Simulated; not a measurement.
# Si3N4: a point defect seen from the nuclei (As on an N site), part 2 of 2

Wanted: the field gradients around As on an N site in Si3N4, cell charge 0, before and after the neighbours move. The cell is a supercell built from a COD entry (perhaps calculated rather than measured). Planned: a single point, then a relaxation.

DFT, PBE, plane-wave PAW, default files, scalar-relativistic. The steps go on from the part before.

### Step 3. Ions relaxed

The input, input.yaml:

```yaml
crystal:
  lattice:
    - [7.6044, 0.0, 0.0]
    - [-3.8022, 6.5856035805, 0.0]
    - [0.0, 0.0, 8.7189]
  atoms:
    - { symbol: Si, position: [0.768477, 0.174557, 0.0833333333] }
    - { symbol: Si, position: [0.768477, 0.174557, 0.4166666667] }
    - { symbol: Si, position: [0.768477, 0.174557, 0.75] }
    - { symbol: Si, position: [0.59392, 0.768477, 0.25] }
    - { symbol: Si, position: [0.59392, 0.768477, 0.5833333333] }
    - { symbol: Si, position: [0.59392, 0.768477, 0.9166666667] }
    - { symbol: Si, position: [0.825443, 0.59392, 0.0833333333] }
    - { symbol: Si, position: [0.825443, 0.59392, 0.4166666667] }
    - { symbol: Si, position: [0.825443, 0.59392, 0.75] }
    - { symbol: Si, position: [0.231523, 0.825443, 0.25] }
    - { symbol: Si, position: [0.231523, 0.825443, 0.5833333333] }
    - { symbol: Si, position: [0.231523, 0.825443, 0.9166666667] }
    - { symbol: Si, position: [0.40608, 0.231523, 0.0833333333] }
    - { symbol: Si, position: [0.40608, 0.231523, 0.4166666667] }
    - { symbol: Si, position: [0.40608, 0.231523, 0.75] }
    - { symbol: Si, position: [0.174557, 0.40608, 0.25] }
    - { symbol: Si, position: [0.174557, 0.40608, 0.5833333333] }
    - { symbol: Si, position: [0.174557, 0.40608, 0.9166666667] }
    - { symbol: "N", position: [0.0305, 0.33024, 0.0833333333] }
    - { symbol: "N", position: [0.0305, 0.33024, 0.4166666667] }
    - { symbol: "N", position: [0.0305, 0.33024, 0.75] }
    - { symbol: "N", position: [0.70026, 0.0305, 0.25] }
    - { symbol: "N", position: [0.70026, 0.0305, 0.5833333333] }
    - { symbol: "N", position: [0.70026, 0.0305, 0.9166666667] }
    - { symbol: "N", position: [0.66976, 0.70026, 0.0833333333] }
    - { symbol: "N", position: [0.66976, 0.70026, 0.4166666667] }
    - { symbol: "N", position: [0.66976, 0.70026, 0.75] }
    - { symbol: "N", position: [0.9695, 0.66976, 0.25] }
    - { symbol: "N", position: [0.9695, 0.66976, 0.5833333333] }
    - { symbol: "N", position: [0.9695, 0.66976, 0.9166666667] }
    - { symbol: "N", position: [0.29974, 0.9695, 0.0833333333] }
    - { symbol: "N", position: [0.29974, 0.9695, 0.4166666667] }
    - { symbol: "N", position: [0.29974, 0.9695, 0.75] }
    - { symbol: "N", position: [0.33024, 0.29974, 0.25] }
    - { symbol: "N", position: [0.33024, 0.29974, 0.5833333333] }
    - { symbol: "N", position: [0.33024, 0.29974, 0.9166666667] }
    - { symbol: As, position: [0.6666666667, 0.3333333333, 0.0833333333] }
    - { symbol: "N", position: [0.6666666667, 0.3333333333, 0.4166666667] }
    - { symbol: "N", position: [0.6666666667, 0.3333333333, 0.75] }
    - { symbol: "N", position: [0.3333333333, 0.6666666667, 0.25] }
    - { symbol: "N", position: [0.3333333333, 0.6666666667, 0.5833333333] }
    - { symbol: "N", position: [0.3333333333, 0.6666666667, 0.9166666667] }
kpoints:
  mp_grid: { grid: [3, 3, 2] }
scf:
  occupations: { method: fermi_dirac, width: 0.01 }
hamiltonian:
  xc: pbe
  pseudopotentials: { kind: paw }
output:
  forces: true
  stress: true
  populations: true
  efg:
    quadrupole_moments_barn: { "N": 0.02044, As: 0.311 }
    contact_densities: true
relax:
  f_tol: 0.03
  max_steps: 40
```

Started as:

```sh
> dft run input.yaml --threads 1 --pin off --max-ram 3072MiB --backend cpu --events-out ev --progress --plain --runs-dir out
```

Log:

```text
Warning: output.stress: scf.convergence.dr2_threshold = 1e-7 eV (the SCF's general default) is looser than the 4.2e-9 eV advised for a printed stress (1e-10 eV for each atom of the cell: 42). What an SCF threshold leaves in a stress goes as its square root, and in the free energy as the threshold itself, and one threshold admits the most on a small cell: of the crystals measured, under no hybrid functional and no lock of the moments, on runs that ended without the residual-converged pass, on stresses that held no estimate of that error, the worst erred by over 100 MPa in a component at 1e-7 eV an atom and by under 5 at 1e-10. Every solve of this run answers to scf.convergence.dr2_threshold, and the tensor of one is reported: a single SCF on the reported geometry and on this run's grids (its basis.xc_grid and basis.ecutrho_ratio typed), with scf.convergence.dr2_threshold at 4.2e-9 eV or tighter, prints it and tightens no other solve. Else set scf.convergence.dr2_threshold to 4.2e-9 eV or tighter. The threshold is an SCF's pass mark: one that does not reach it within its budget of iterations ends unconverged, or closes short of it on a stop that the run arms, and scf.convergence.dr2_threshold's page says what that costs each kind of run
Warning: RAYON_NUM_THREADS=1 ignored (pool sized by the plan → 1); use --threads N
[... 10 set-up lines as earlier in the session ...]
Crystal: 42 atoms, lattice volume = 436.639 Å³
Basis set: ecut = 420 eV, 8579 PW (Γ), exchange–correlation on 108×108×120 points (8 copies of the dense FFT grid, shifted against one another)
Bands: 143, of which v1, the nominal top of the filled ones, is band 101 counted from 1 (100 counted from 0)
[... 2 set-up lines as earlier in the session ...]
k-points: 6 of 18 (time reversal used)
[... 10 set-up lines as earlier in the session ...]
SCF iter   1: F=—  HF=-25160.138412 eV  |F-HF|=—  |Δ(HF+E_count)|=         —  Δρ=4.79e-3  dr2=1.93e-1  ethr=1.77e-3  ⟨swp⟩=6.7  Hψ=4237  notcnv=0  defer=53
preconditioner: auto → Resta (q_TF=auto, 2.399 Å⁻¹)  ε∞=4.0  [insulator: Δε(μ)=3.720 eV  Ē_g=14.265 eV  σ=0.010 eV  W_gap=1.00  n_scr=108 (ndim 8)  ℏωp=24.6 eV  f_vac=0.036  D(μ)=0.00/eV (n_scr^D=0)  ε∞_Penn≈4.0]
SCF iter   2: F=—  HF=-25160.089642 eV  |F-HF|=—  |Δ(HF+E_count)|=   4.88e-2  Δρ=2.33e-3  dr2=3.94e-2  ethr=9.56e-5  ⟨swp⟩=3.0  Hψ=1493  notcnv=0  defer=217
SCF iter   3: F=—  HF=-25160.077017 eV  |F-HF|=—  |Δ(HF+E_count)|=   1.26e-2  Δρ=8.48e-4  dr2=3.87e-3  ethr=1.95e-5  ⟨swp⟩=3.3  Hψ=1318  notcnv=0  defer=217
SCF iter   4: F=—  HF=-25160.075725 eV  |F-HF|=—  |Δ(HF+E_count)|=   1.29e-3  Δρ=2.84e-4  dr2=2.33e-4  ethr=1.91e-6  ⟨swp⟩=3.0  Hψ=1524  notcnv=0  defer=217
SCF iter   5: F=—  HF=-25160.075817 eV  |F-HF|=—  |Δ(HF+E_count)|=   9.18e-5  Δρ=8.32e-5  dr2=2.80e-5  ethr=1.15e-7  ⟨swp⟩=2.0  Hψ=1257  notcnv=0  defer=217
SCF iter   6: F=-25160.075820 eV  HF=-25160.075816 eV  |F-HF|=4.09e-6  |Δ(HF+E_count)|=   1.21e-6  Δρ=2.31e-5  dr2=3.79e-6  ethr=1.11e-8  ⟨swp⟩=4.0  Hψ=2700  notcnv=0
SCF 1 converged in 6 iterations: F = -25160.075820 eV  dr2 = 3.79e-6
relax step   1: F+E_penalty+E_count = -25160.07581980 eV  Δ(F+E_penalty+E_count) = +0.000e0 eV  max|allowed force component| = 2.110e1 eV/Å  Δτ_max = 0.0000 Å  (6 SCF iters, dr2 threshold 2.25e-5 eV, accepted)
[... 11 lines left out ...]
relax step   2: F+E_penalty+E_count = -25167.97569169 eV  Δ(F+E_penalty+E_count) = -7.900e0 eV  max|allowed force component| = 6.197e0 eV/Å  Δτ_max = 0.1949 Å  (6 SCF iters, dr2 threshold 1.00e-4 eV, accepted)
[... 8 lines left out ...]
relax step   3: F+E_penalty+E_count = -25169.79039360 eV  Δ(F+E_penalty+E_count) = -1.815e0 eV  max|allowed force component| = 9.935e-1 eV/Å  Δτ_max = 0.1303 Å  (6 SCF iters, dr2 threshold 1.00e-4 eV, accepted)
[... 9 lines left out ...]
relax step   4: F+E_penalty+E_count = -25170.04401856 eV  Δ(F+E_penalty+E_count) = -2.536e-1 eV  max|allowed force component| = 6.305e-1 eV/Å  Δτ_max = 0.1276 Å  (6 SCF iters, dr2 threshold 6.17e-5 eV, accepted)
[... 7 lines left out ...]
relax step   5: F+E_penalty+E_count = -25170.10808949 eV  Δ(F+E_penalty+E_count) = -6.407e-2 eV  max|allowed force component| = 7.528e-1 eV/Å  Δτ_max = 0.0557 Å  (5 SCF iters, dr2 threshold 2.48e-5 eV, accepted)
[... 6 lines left out ...]
relax step   6: F+E_penalty+E_count = -25170.13661616 eV  Δ(F+E_penalty+E_count) = -2.853e-2 eV  max|allowed force component| = 6.749e-2 eV/Å  Δτ_max = 0.0223 Å  (4 SCF iters, dr2 threshold 1.00e-4 eV, accepted)
[... 8 lines left out ...]
relax step   7: F+E_penalty+E_count = -25170.13749258 eV  Δ(F+E_penalty+E_count) = -8.764e-4 eV  max|allowed force component| = 7.377e-3 eV/Å  Δτ_max = 0.0070 Å  (6 SCF iters, accepted)
NSCF: frozen V_eff on 6 k-points
the band table was solved once a step of the walk had ended and its energy, with any forces and stress, was formed, with the checks that follow a solve (4990 applications of the Hamiltonian). They found nothing against the state; the energy, forces and stress were not computed again (output.eigenvalues in the input reference)
SCF converged after 6 iterations
Free energy (F): -25170.137493 eV
Harris-Foulkes:  -25170.137493 eV  (|F-HF|=8.13e-9)
Internal energy: -25170.137493 eV  (E = F + TS)
E sigma→0 (E₀):  -25170.137493 eV
Fermi energy:    11.683349 eV
--- Per-component energies (eV) ---
[... 14 lines left out ...]
--- Forces (eV/Å), atoms counted from 1 ---
  atom   1  Si    -0.00017536     0.00349014     0.00000000
  atom   2  Si     0.00600700    -0.00434887     0.00399064
  atom   3  Si     0.00600700    -0.00434887    -0.00399064
  atom   4  Si    -0.00226747    -0.00000063    -0.00464491
  atom   5  Si    -0.00320100    -0.00247348     0.00000000
  atom   6  Si    -0.00226747    -0.00000063     0.00464491
[... 36 lines left out ...]
  max |Σ_I F_I| component: 9.18e-17 eV/Å
--- Stress (GPa, compression-positive) ---
       15.927565       0.000001       0.000000
       -0.000001      15.927565       0.000000
        0.000000       0.000000      11.468169
  P = ⅓ Tr σ = 14.4411 GPa (144.411 kbar)
--- PAW observables at the nuclei: V_zz in 10²¹ V/m², potentials from the cell's mean, atoms counted from 1 ---
  atom   1  Si V_zz =    -1.394065   η = 0.7383   by run symmetry: allowed
            electrostatic potential = -1360.863495 V   contact ρ = 12805.334708 e/Å³
  atom   2  Si V_zz =    -1.598492   η = 0.6894   by run symmetry: allowed
            electrostatic potential = -1360.442302 V   contact ρ = 12804.292690 e/Å³
  atom   3  Si V_zz =    -1.598492   η = 0.6894   by run symmetry: allowed
            electrostatic potential = -1360.442302 V   contact ρ = 12804.292690 e/Å³
  atom   4  Si V_zz =    +1.720704   η = 0.0243   by run symmetry: allowed
            electrostatic potential = -1360.547866 V   contact ρ = 12804.228454 e/Å³
  atom   5  Si V_zz =    +0.696543   η = 0.5587   by run symmetry: allowed
            electrostatic potential = -1360.462648 V   contact ρ = 12804.168670 e/Å³
  atom   6  Si V_zz =    +1.720704   η = 0.0243   by run symmetry: allowed
            electrostatic potential = -1360.547866 V   contact ρ = 12804.228454 e/Å³
  atom   7  Si V_zz =    -1.394065   η = 0.7383   by run symmetry: allowed
            electrostatic potential = -1360.863495 V   contact ρ = 12805.334709 e/Å³
  atom   8  Si V_zz =    -1.598492   η = 0.6894   by run symmetry: allowed
            electrostatic potential = -1360.442302 V   contact ρ = 12804.292691 e/Å³
  atom   9  Si V_zz =    -1.598492   η = 0.6894   by run symmetry: allowed
            electrostatic potential = -1360.442302 V   contact ρ = 12804.292691 e/Å³
  atom  10  Si V_zz =    +1.720704   η = 0.0243   by run symmetry: allowed
            electrostatic potential = -1360.547866 V   contact ρ = 12804.228454 e/Å³
  atom  11  Si V_zz =    +0.696543   η = 0.5587   by run symmetry: allowed
            electrostatic potential = -1360.462648 V   contact ρ = 12804.168668 e/Å³
  atom  12  Si V_zz =    +1.720704   η = 0.0243   by run symmetry: allowed
            electrostatic potential = -1360.547866 V   contact ρ = 12804.228454 e/Å³
  atom  13  Si V_zz =    -1.394065   η = 0.7383   by run symmetry: allowed
            electrostatic potential = -1360.863495 V   contact ρ = 12805.334712 e/Å³
  atom  14  Si V_zz =    -1.598492   η = 0.6894   by run symmetry: allowed
            electrostatic potential = -1360.442302 V   contact ρ = 12804.292694 e/Å³
  atom  15  Si V_zz =    -1.598492   η = 0.6894   by run symmetry: allowed
            electrostatic potential = -1360.442302 V   contact ρ = 12804.292694 e/Å³
  atom  16  Si V_zz =    +1.720704   η = 0.0243   by run symmetry: allowed
            electrostatic potential = -1360.547866 V   contact ρ = 12804.228461 e/Å³
  atom  17  Si V_zz =    +0.696543   η = 0.5587   by run symmetry: allowed
            electrostatic potential = -1360.462648 V   contact ρ = 12804.168675 e/Å³
  atom  18  Si V_zz =    +1.720704   η = 0.0243   by run symmetry: allowed
            electrostatic potential = -1360.547866 V   contact ρ = 12804.228461 e/Å³
  atom  19  N  V_zz =    -4.326198   η = 0.2423   by run symmetry: allowed   C_q = -2.1382 MHz
            electrostatic potential = -516.545285 V   contact ρ = 1411.999091 e/Å³
  atom  20  N  V_zz =    -4.861251   η = 0.1286   by run symmetry: allowed   C_q = -2.4026 MHz
            electrostatic potential = -516.643655 V   contact ρ = 1411.763809 e/Å³
  atom  21  N  V_zz =    -4.861251   η = 0.1286   by run symmetry: allowed   C_q = -2.4026 MHz
            electrostatic potential = -516.643655 V   contact ρ = 1411.763809 e/Å³
  atom  22  N  V_zz =    -4.311972   η = 0.3859   by run symmetry: allowed   C_q = -2.1311 MHz
            electrostatic potential = -516.630017 V   contact ρ = 1412.144786 e/Å³
  atom  23  N  V_zz =    -4.808239   η = 0.0717   by run symmetry: allowed   C_q = -2.3764 MHz
            electrostatic potential = -516.553484 V   contact ρ = 1411.708723 e/Å³
  atom  24  N  V_zz =    -4.311972   η = 0.3859   by run symmetry: allowed   C_q = -2.1311 MHz
            electrostatic potential = -516.630017 V   contact ρ = 1412.144786 e/Å³
  atom  25  N  V_zz =    -4.326198   η = 0.2423   by run symmetry: allowed   C_q = -2.1382 MHz
            electrostatic potential = -516.545285 V   contact ρ = 1411.999091 e/Å³
  atom  26  N  V_zz =    -4.861251   η = 0.1286   by run symmetry: allowed   C_q = -2.4026 MHz
            electrostatic potential = -516.643655 V   contact ρ = 1411.763809 e/Å³
  atom  27  N  V_zz =    -4.861251   η = 0.1286   by run symmetry: allowed   C_q = -2.4026 MHz
            electrostatic potential = -516.643655 V   contact ρ = 1411.763809 e/Å³
  atom  28  N  V_zz =    -4.311972   η = 0.3859   by run symmetry: allowed   C_q = -2.1311 MHz
            electrostatic potential = -516.630017 V   contact ρ = 1412.144786 e/Å³
  atom  29  N  V_zz =    -4.808239   η = 0.0717   by run symmetry: allowed   C_q = -2.3764 MHz
            electrostatic potential = -516.553484 V   contact ρ = 1411.708723 e/Å³
  atom  30  N  V_zz =    -4.311972   η = 0.3859   by run symmetry: allowed   C_q = -2.1311 MHz
            electrostatic potential = -516.630017 V   contact ρ = 1412.144786 e/Å³
  atom  31  N  V_zz =    -4.326198   η = 0.2423   by run symmetry: allowed   C_q = -2.1382 MHz
            electrostatic potential = -516.545285 V   contact ρ = 1411.999091 e/Å³
  atom  32  N  V_zz =    -4.861251   η = 0.1286   by run symmetry: allowed   C_q = -2.4026 MHz
            electrostatic potential = -516.643655 V   contact ρ = 1411.763809 e/Å³
  atom  33  N  V_zz =    -4.861251   η = 0.1286   by run symmetry: allowed   C_q = -2.4026 MHz
            electrostatic potential = -516.643655 V   contact ρ = 1411.763809 e/Å³
  atom  34  N  V_zz =    -4.311972   η = 0.3859   by run symmetry: allowed   C_q = -2.1311 MHz
            electrostatic potential = -516.630017 V   contact ρ = 1412.144786 e/Å³
  atom  35  N  V_zz =    -4.808239   η = 0.0717   by run symmetry: allowed   C_q = -2.3764 MHz
            electrostatic potential = -516.553484 V   contact ρ = 1411.708723 e/Å³
  atom  36  N  V_zz =    -4.311972   η = 0.3859   by run symmetry: allowed   C_q = -2.1311 MHz
            electrostatic potential = -516.630017 V   contact ρ = 1412.144786 e/Å³
  atom  37  As V_zz =   -15.600709   η = 0.0000   by run symmetry: allowed   C_q = -117.3165 MHz
            electrostatic potential = -4518.099019 V   contact ρ = 235477.687345 e/Å³
  atom  38  N  V_zz =    -5.234106   η = 0.0000   by run symmetry: allowed   C_q = -2.5869 MHz
            electrostatic potential = -517.072396 V   contact ρ = 1412.060250 e/Å³
  atom  39  N  V_zz =    -5.234106   η = 0.0000   by run symmetry: allowed   C_q = -2.5869 MHz
            electrostatic potential = -517.072396 V   contact ρ = 1412.060250 e/Å³
  atom  40  N  V_zz =    -5.019153   η = 0.0000   by run symmetry: allowed   C_q = -2.4807 MHz
            electrostatic potential = -516.773912 V   contact ρ = 1411.672394 e/Å³
  atom  41  N  V_zz =    -4.644309   η = 0.0000   by run symmetry: allowed   C_q = -2.2954 MHz
            electrostatic potential = -517.019334 V   contact ρ = 1411.746662 e/Å³
  atom  42  N  V_zz =    -5.019153   η = 0.0000   by run symmetry: allowed   C_q = -2.4807 MHz
            electrostatic potential = -516.773912 V   contact ρ = 1411.672394 e/Å³
--- Band table (eV; the first three rows and the last of 6) ---
[... 4 lines left out ...]
--- Relaxed structure (7 steps of the walk, 7 accepted, 0 SCFs on fresh bases) ---
  F+E_penalty+E_count = -25170.13749258 eV   max|allowed force component| = 7.377e-3 eV/Å
  atoms:
[... 42 lines left out ...]
--- Löwdin populations: 42 sites ---
  site symbol       q [e]
[... 42 lines left out ...]
  spilling = 0.013777 (of n_electrons = 202.000000)
```

Wall time 4.2 min (1 thread of Arm Neoverse V2, shared host); peak memory 0.94 GiB.

The steps of the relaxation:

```
step  energy change (eV)  largest force component (eV/Å)
   1              0.0000                          21.096
   2             -7.8999                           6.197
   3             -9.7146                           0.993
   4             -9.9682                           0.630
   5            -10.0323                           0.753
   6            -10.0608                           0.067
   7            -10.0617                           0.007
```

Atom 1 and its like (Si) moved farthest, 0.385 Å; the mean move was 0.110 Å.

The run ends with gap on the mesh 1.99 eV, largest force 0.008 eV/Å, pressure 14.4 GPa.

Against step 2 (V_zz in 10²¹ V/m²):

```
site          atoms  V_zz, PBE  V_zz, PBE relaxed  η, PBE  η, PBE relaxed
  As             37       6.77             -15.60    0.00            0.00
 Si1       1, 7, 13      -6.56              -1.39    0.29            0.74
 N19     19, 25, 31      -4.76              -4.33    0.15            0.24
 N22  22, 24, 28, …      -4.69              -4.31    0.14            0.39
 N38         38, 39      -4.97              -5.23    0.00            0.00
 Si2     2, 3, 8, …       0.93              -1.60    0.30            0.69
 Si4    4, 6, 10, …       0.96               1.72    0.40            0.02
 N20  20, 21, 26, …      -4.91              -4.86    0.07            0.13
 N40         40, 42      -4.93              -5.02    0.00            0.00
 N23     23, 29, 35      -4.94              -4.81    0.06            0.07
 Si5      5, 11, 17       0.98               0.70    0.40            0.56
 N41             41      -4.92              -4.64    0.00            0.00
```

Like atoms gathered into sites: 11 of 12, those nearest the defect, the farthest of each element and the two largest gradients.

```
site              atoms  distance from the defect (Å)  V_zz (10²¹ V/m²)     η    C_Q (MHz)
  As                 37                          0.00            -15.60  0.00  -117 (⁷⁵As)
 Si1           1, 7, 13                          2.11             -1.39  0.74            –
 N19         19, 25, 31                          2.89             -4.33  0.24  -2.14 (¹⁴N)
 N38             38, 39                          2.97             -5.23  0.00  -2.59 (¹⁴N)
 N22  22, 24, 28, 30, …                          3.02             -4.31  0.39  -2.13 (¹⁴N)
 Si2      2, 3, 8, 9, …                          3.40             -1.60  0.69            –
 Si4    4, 6, 10, 12, …                          3.87              1.72  0.02            –
 N20  20, 21, 26, 27, …                          3.97             -4.86  0.13  -2.40 (¹⁴N)
 N40             40, 42                          4.62             -5.02  0.00  -2.48 (¹⁴N)
 Si5          5, 11, 17                          5.64              0.70  0.56            –
 N41                 41                          6.19             -4.64  0.00  -2.30 (¹⁴N)
```

Direction of the V_zz axis (Cartesian unit vector):

```
site  atom      x      y     z
 Si1     1   0.00   0.00  1.00
 Si2     2  -0.64   0.75  0.18
 Si4     4  -0.65   0.71  0.28
 Si5     5  -0.42   0.91  0.00
 N19    19   0.82  -0.57  0.00
 N20    20  -0.55   0.83  0.08
 N22    22   0.97  -0.13  0.19
 N23    23   1.00   0.08  0.00
  As    37   0.00   0.00  1.00
 N38    38   0.00   0.00  1.00
```

The sizes of the gradients above 0.15 moved by 9 % in the median, over a factor of two at the site that moves most (small gradients counted from 0.15; As, 6.77 to -15.60), with a change of sign at As, Si2.

### Step 4. Spectra that follow from step 3

⁷⁵As (I = 3/2, Q = 311.0 mb) in zero field: pure quadrupole lines, for atoms at rest. Strengths are squared matrix elements for a powder, against the strongest line of the same site.

```
site  count  line (MHz)  strength
  As      1        58.7      1.00
```

### Step 5. What came out

The summary covers parts 1 to 2.

| quantity | value |
| --- | --- |
| state (step 3) | gap on the mesh 1.99 eV, largest force 0.008 eV/Å, pressure 14.4 GPa |
| V_zz by site, step 3 (10²¹ V/m²) | As -15.60, Si1 -1.39, N19 -4.33, N38 -5.23, N22 -4.31, Si2 -1.60, Si4 1.72, N20 -4.86, … |
| largest C_Q in size, step 3 | 117 MHz, ⁷⁵As at As |
| step 3 (ions relaxed) against step 2 | 9 % in the median, over a factor of two at the site that moves most (small gradients counted from 0.15; As, 6.77 to -15.60), with a change of sign at As, Si2 |

Site As (3 Si at 2.11 Å) carries the largest gradient. The runs allow no spin. The relaxation kept the symmetry P-6, so a distorted place of lower energy may have been missed. Moves of at most 0.39 Å on relaxation changed gradients by over a factor of two in size at the worst site (9 % in the median) (gradients over 0.15 counted), so at some sites the starting positions were a poor guide. The highest ⁷⁵As quadrupole line lies at 58.7 MHz, for nuclei at rest; thermal motion mostly lowers such lines a little. The defect repeats with the cell of 42 atoms, so it feels its images: sites between two images don't show the values beside a lone defect, and zeros or small values of η there can come from the images' arrangement. N and Si carry a gradient in the pure host already, so the values there aren't the defect's effect alone. The relaxation keeps the site symmetry -6 of the start, so the impurity can't leave its site; a start off the site could end lower. The cell keeps the host's lattice, where the PBE pressure is 14 GPa.

These are semilocal Kohn-Sham gaps, which aren't the measured quantity. Such gaps usually fall short of the measured ones.
